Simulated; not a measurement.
**HfS: single point with PBE**

HfS:

```
Hf S
1.0
     3.38520    0.00000    0.00000
    -1.69260    2.93167    0.00000
     0.00000    0.00000    3.42924
Hf S
1 1
Direct
  0.00000 0.00000 0.00000
  0.66667 0.33333 0.50000
```

The cell comes from a database or a generator and needn't be the stable form of this composition.

| Quantity | Value |
| --- | --- |
| Program | unnamed code |
| Task | single point |
| Functional | PBE |
| Potentials or basis | all-electron LAPW, scalar-relativistic |
| Cutoff | 241 eV (chosen from the basis error) |
| Basis error allowed | 0.001 eV/atom |
| k mesh | 9 × 9 × 8 |
| Occupations | gaussian, width 0.1 eV |
| Spin | no spin polarisation |

* Pressure: 2.3 GPa
* Band gap on the k mesh: none (metal or under the smearing width)

Stress tensor (GPa, compression positive):
```
2.06 0.00 0.00
0.00 2.06 0.00
0.00 0.00 2.81
```

Levels at points of the mesh, in eV from the Fermi level:
```
            k point  band 22  band 23  band 24  band 25  band 26  band 27  band 28  band 29
 (0.00, 0.00, 0.00)    -4.06    -4.06    -3.85    -3.15     1.55     2.55     2.55     2.92
(0.00, 0.00, -0.50)    -8.86    -3.61    -3.61    -0.04    -0.04     2.01     2.01     2.19
```

It took 27 s on 1 thread of Intel(R) Xeon(R) Processor @ 2.70GHz, on a shared host, peak memory 0.36 GiB.

Spin-orbit coupling is left out, which matters for the levels of Hf.
